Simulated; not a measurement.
Start of a relaxation, 1 N2O a cell, flat, over a top S site (PtS2, P-3m1 (No. 164), (0 0 1) face):

```xyz
15
Lattice="7.1666 0.0000 0.0000 -3.5833 6.2065 0.0000 0.0000 0.0000 20.4127" Properties=species:S:1:pos:R:3 pbc="T T T"
S     1.7917    1.0344    8.0000
S     0.0000    4.1376    8.0000
S     5.3750    1.0344    8.0000
S     3.5833    4.1376    8.0000
Pt    0.0000    0.0000    9.2177
Pt   -1.7917    3.1032    9.2177
Pt    3.5833    0.0000    9.2177
Pt    1.7917    3.1032    9.2177
S     0.0000    2.0688   10.4355
S    -1.7917    5.1721   10.4355
S     3.5833    2.0688   10.4355
S     1.7917    5.1721   10.4355
N     1.7917    5.1721   12.6955
N     0.5621    5.1433   12.6955
O    -0.6456    5.1150   12.6955
```

The calculation used an electronic-structure code, DFT PBE+D3(BJ), scalar-relativistic, plane waves, PAW. Plane waves to 420 eV, a k mesh through Γ of 3×3×1 on the computed 15-atom cell and Gaussian smearing (0.05 eV); no spin polarisation. The cell repeats along c with a dipole correction in the vacuum.

Atoms 1, 2, 3, 4 (counted from 1) are held. The cell is fixed. Force threshold 0.04 eV/Å.

(1) Where does it end?

The end is the local minimum or symmetric point that this start leads to.

Spin–orbit coupling is left out, which can shift energies with elements as heavy as these.

Results:

(1) The energy falls by 1.760 eV in 42 steps, to:

```
CELL_PARAMETERS angstrom
7.16662 0.00000 0.00000
-3.58331 6.20647 0.00000
0.00000 0.00000 20.41274
ATOMIC_POSITIONS crystal
S 0.33333 0.16667 0.39191
S 0.33333 0.66667 0.39191
S 0.83333 0.16667 0.39191
S 0.83333 0.66667 0.39191
Pt 0.00019 0.99993 0.45148
Pt 0.99997 0.50007 0.45163
Pt 0.49996 0.00009 0.45158
Pt 0.50009 0.49997 0.45162
S 0.16642 0.33295 0.51111
S 0.16654 0.83358 0.51126
S 0.66676 0.33314 0.51127
S 0.66714 0.83387 0.51099
N 0.54439 0.50753 0.66173
N 0.44203 0.58721 0.65710
O 0.33524 0.67072 0.65162
```

Cost: 1 run of about 21 core-minutes, on Intel Xeon Platinum 8488C (Sapphire Rapids) (shared hosts).